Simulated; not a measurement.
# SrBi2O6, a database entry at a rescaled volume

```yaml
crystal:
  lattice:
    - [5.60421, 0.00000, 0.00000]
    - [-2.80210, 4.85338, 0.00000]
    - [0.00000, 0.00000, 5.40130]
  atoms:
    - { symbol: Sr, position: [0.00000, 0.00000, 0.00000] }
    - { symbol: Bi, position: [0.33333, 0.66667, 0.50000] }
    - { symbol: Bi, position: [0.66667, 0.33333, 0.50000] }
    - { symbol: O, position: [0.62780, 0.00000, 0.27640] }
    - { symbol: O, position: [0.00000, 0.62780, 0.27640] }
    - { symbol: O, position: [0.37220, 0.37220, 0.27640] }
    - { symbol: O, position: [0.00000, 0.37220, 0.72360] }
    - { symbol: O, position: [0.37220, 0.00000, 0.72360] }
    - { symbol: O, position: [0.62780, 0.62780, 0.72360] }
```

Level: PBE, no spin polarisation; 420 eV; 5×5×5 Γ-centred mesh; fermi-dirac occupations (width 0.1 eV); the program, fixed geometry.

**Question.** Is the cell too large or too small?

**Answer.** The pressure is 0.9 GPa (compression positive), so with the atoms held at these fractions the cell would first expand. The principal stresses -0.1, 1.4, 1.4 GPa differ, so its shape would change too.

**Question.** Which atom feels the largest force, and which way?

**Answer.** The largest is on O5 (and as large on other atoms): 0.21 eV/Å, components (0.01, -0.02, 0.21). It makes 53° with the line to a nearest neighbour, Bi2 at 2.14 Å.

**Question.** Describe some of the short contacts.

**Answer.** Bi–O at 2.14 Å: least valence density 0.69 e/Å³ and ELF 0.30 there. Sr–O at 2.57 Å: least valence density 0.21 e/Å³ and ELF 0.08 there, a closed-shell (ionic or weak) contact. Both are smooth PAW fields, read partly inside the augmentation spheres.

**Question.** What is the formation energy?

**Answer.** -1.35 eV an atom against the elements' usual phases (free molecules for gases, crystals otherwise, with no correction for O₂ or N₂), so it is bound against them; other compounds may still compete. Relaxing would lower it.

**Question.** What is the band gap?

**Answer.** The gap is 1.27 eV, indirect (the least direct gap found is 1.50 eV).

**Question.** What is the character of the valence top and the conduction bottom?

**Answer.** Within 0.7 eV of the edges, the states project mainly on O p (98 %) below the gap and on O p (61 %) and Bi s (23 %) above it.

**Question.** Which element gives electrons and which takes them?

**Answer.** Bader charges in e: Sr +1.68, Bi +2.40, O -1.08. In the mean Bi gives up most and O takes most.

Origin: a database entry at a rescaled volume. Caveats: no spin-orbit coupling, which can shift this gap by tenths of an eV.

Cost: the run behind this (9 atoms in its input) took 53 s of wall time on one thread (processor not recorded). Command: `dft run input.yaml --threads 1 --pin off --max-ram 2560MiB --backend cpu --events-out ev --progress --plain --runs-dir out`. The program was a development build.
